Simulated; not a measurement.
**Symmetry broken, then relaxed in ZrPbO3**

Method: DFT PBEsol, scalar-relativistic, plane waves, PAW. Settings: plane waves to 420 eV, k-mesh 6×6×6 (Γ-centred), Gaussian smearing 0.05 eV. Spin–orbit coupling is left out, which can shift energies with elements as heavy as these. No spin polarisation. Energies are free energies at this smearing, counted from the undisturbed cell; pressure is positive in compression.

Reference structure (relaxed at this level; it needn't be the usual structure):

```xyz
5
Lattice="4.1413 0.0000 0.0000 0.0000 4.1413 0.0000 0.0000 0.0000 4.1413" Properties=species:S:1:pos:R:3 pbc="T T T"
Zr    0.0000    0.0000    0.0000
Pb    2.0706    2.0706    2.0706
O     2.0706    0.0000    0.0000
O     0.0000    0.0000    2.0706
O     0.0000    2.0706    0.0000
```

The atoms are displaced (Å, in the unstrained cell):

| atom | ux | uy | uz |
| --- | --- | --- | --- |
| Zr1 | 0.215 | -0.106 | 0.017 |
| Pb2 | -0.054 | 0.026 | -0.004 |
| O3 | -0.054 | 0.026 | -0.004 |
| O4 | -0.054 | 0.026 | -0.004 |
| O5 | -0.054 | 0.026 | -0.004 |

Cell and atoms are then relaxed.

Does the relaxation return to the undisturbed structure?

No. It ends 50.5 meV/atom below it. The disturbance itself cost 121.1 meV/atom. The final space group reads R3m (tolerance 0.05 Å) and the volume changes by 2.19 %.

Final structure:

```yaml
crystal:
  lattice:
    - [4.17131, -0.02141, 0.02138]
    - [-0.02141, 4.17139, -0.02140]
    - [0.02138, -0.02140, 4.17134]
  atoms:
    - { symbol: Zr, position: [0.01037, 0.98962, 0.01037] }
    - { symbol: Pb, position: [0.56179, 0.43819, 0.56179] }
    - { symbol: O, position: [0.49334, 0.03277, 0.96725] }
    - { symbol: O, position: [0.96726, 0.03276, 0.49334] }
    - { symbol: O, position: [0.96725, 0.50667, 0.96725] }
```

The relaxation, step by step (energy from the first step; small jumps at an unchanged geometry come where the plane waves are selected anew for the new cell):

| step | ΔE (meV/atom) | largest force component (eV/Å) | pressure (GPa) |
| --- | --- | --- | --- |
| 1 | 0.0 | 4.973 | 5.46 |
| 2 | -103.3 | 1.967 | 0.90 |
| 3 | -153.6 | 0.302 | 4.00 |
| 4 | -159.4 | 0.404 | 0.12 |
| 5 | -167.4 | 0.288 | 0.48 |
| 6 | -170.5 | 0.013 | 0.16 |
| 7 | -170.4 | 0.001 | -0.01 |
| 8 | -171.6 | 0.001 | 0.11 |
| 9 | -171.6 | 0.000 | 0.01 |
| 10 | -171.6 | 0.000 | 0.01 |

Frames along the relaxation (Å, eV/Å):

```xyz
5
Lattice="4.141 0.000 0.000 0.000 4.141 0.000 0.000 0.000 4.141" Properties=species:S:1:pos:R:3:forces:R:3 pbc="T T T" step=1
Zr    0.215   -0.106    0.017   -4.973    1.498   -0.192
Pb    2.017    2.097    2.066    0.641   -0.339    0.055
O     2.017    0.026   -0.004    4.195    0.202   -0.037
O    -0.054    0.026    2.066    0.101    0.017    0.186
O    -0.054    2.097   -0.004    0.036   -1.379   -0.012
5
Lattice="4.147 -0.015 0.002 -0.015 4.154 -0.001 0.002 -0.001 4.153" Properties=species:S:1:pos:R:3:forces:R:3 pbc="T T T" step=2
Zr    0.111   -0.054    0.009   -1.920    0.625   -0.086
Pb    2.186    2.005    2.088    0.602   -0.298    0.048
O     2.007    0.032   -0.005    1.967    0.213   -0.035
O    -0.080    0.048    2.072   -0.319    0.176    0.102
O    -0.089    2.107   -0.008   -0.330   -0.715   -0.030
5
Lattice="4.130 -0.013 0.002 -0.013 4.123 -0.001 0.002 -0.001 4.120" Properties=species:S:1:pos:R:3:forces:R:3 pbc="T T T" step=3
Zr    0.051   -0.021    0.003   -0.029   -0.097    0.020
Pb    2.349    1.909    2.084    0.137   -0.132    0.034
O     2.027    0.057   -0.010    0.302    0.180   -0.032
O    -0.153    0.089    2.058   -0.175    0.089    0.001
O    -0.155    2.076   -0.014   -0.236   -0.040   -0.023
5
Lattice="4.197 -0.038 0.005 -0.038 4.163 -0.001 0.005 -0.001 4.148" Properties=species:S:1:pos:R:3:forces:R:3 pbc="T T T" step=4
Zr    0.045   -0.005   -0.001    0.404   -0.366    0.087
Pb    2.470    1.823    2.122   -0.353    0.166    0.010
O     2.059    0.088   -0.016   -0.234    0.121   -0.046
O    -0.191    0.111    2.069    0.147   -0.061   -0.023
O    -0.218    2.107   -0.020    0.036    0.140   -0.027
5
Lattice="4.168 -0.025 0.029 -0.025 4.167 -0.031 0.029 -0.031 4.149" Properties=species:S:1:pos:R:3:forces:R:3 pbc="T T T" step=5
Zr    0.074   -0.063    0.028   -0.288    0.161    0.105
Pb    2.359    1.795    2.288    0.089   -0.069    0.053
O     2.058    0.171   -0.103    0.014   -0.174    0.052
O    -0.141    0.104    2.063    0.060    0.000   -0.218
O    -0.179    2.103   -0.128    0.126    0.082    0.009
5
Lattice="4.168 -0.020 0.018 -0.020 4.170 -0.019 0.018 -0.019 4.168" Properties=species:S:1:pos:R:3:forces:R:3 pbc="T T T" step=6
Zr    0.045   -0.046    0.044   -0.009    0.013   -0.008
Pb    2.344    1.805    2.339   -0.007    0.004    0.000
O     2.055    0.130   -0.127    0.010   -0.006    0.000
O    -0.128    0.129    2.056    0.000   -0.001    0.009
O    -0.150    2.114   -0.144    0.006   -0.010   -0.002
5
Lattice="4.170 -0.020 0.020 -0.020 4.170 -0.020 0.020 -0.020 4.170" Properties=species:S:1:pos:R:3:forces:R:3 pbc="T T T" step=7
Zr    0.044   -0.044    0.044    0.001    0.000    0.000
Pb    2.344    1.805    2.344    0.000    0.000    0.000
O     2.056    0.127   -0.127   -0.001   -0.001    0.000
O    -0.127    0.127    2.056    0.000    0.000   -0.001
O    -0.148    2.114   -0.147    0.001    0.001    0.000
5
Lattice="4.170 -0.020 0.020 -0.020 4.170 -0.020 0.020 -0.020 4.170" Properties=species:S:1:pos:R:3:forces:R:3 pbc="T T T" step=8
Zr    0.044   -0.044    0.044    0.000    0.000    0.000
Pb    2.344    1.805    2.344    0.000    0.000    0.000
O     2.056    0.127   -0.127   -0.001   -0.001    0.000
O    -0.127    0.127    2.056    0.000   -0.001   -0.001
O    -0.148    2.114   -0.147    0.001    0.001    0.000
5
Lattice="4.171 -0.021 0.021 -0.021 4.171 -0.021 0.021 -0.021 4.171" Properties=species:S:1:pos:R:3:forces:R:3 pbc="T T T" step=9
Zr    0.044   -0.044    0.044    0.000    0.000    0.000
Pb    2.346    1.804    2.346    0.000    0.000    0.000
O     2.056    0.127   -0.127    0.000    0.000    0.000
O    -0.127    0.127    2.056    0.000    0.000    0.000
O    -0.148    2.115   -0.148    0.000    0.000    0.000
5
Lattice="4.171 -0.021 0.021 -0.021 4.171 -0.021 0.021 -0.021 4.171" Properties=species:S:1:pos:R:3:forces:R:3 pbc="T T T" step=10
Zr    0.044   -0.044    0.044    0.000    0.000    0.000
Pb    2.346    1.804    2.346    0.000    0.000    0.000
O     2.056    0.127   -0.127    0.000    0.000    0.000
O    -0.127    0.127    2.056    0.000    0.000    0.000
O    -0.148    2.115   -0.148    0.000    0.000    0.000
```

Symmetry holds off the tilts and polar distortions that many cubic perovskites undergo.

Wall-clock times with 5 atoms in the input, where recorded: PBEsol single point (2 runs), 2.1 to 3.3 s each on 1 to 2 threads; PBEsol cell relaxation, 42 s on 2 threads. They ran on AMD EPYC 9R45 (Zen 5) or Arm Neoverse V2. Launch command of the longest: `dft run input.yaml --threads 2 --pin off --max-ram 5120MiB --backend cpu --events-out ev --progress --plain --runs-dir out`. This isn't a like-for-like benchmark. The hosts were shared, so the times are rough. The program was a development build.
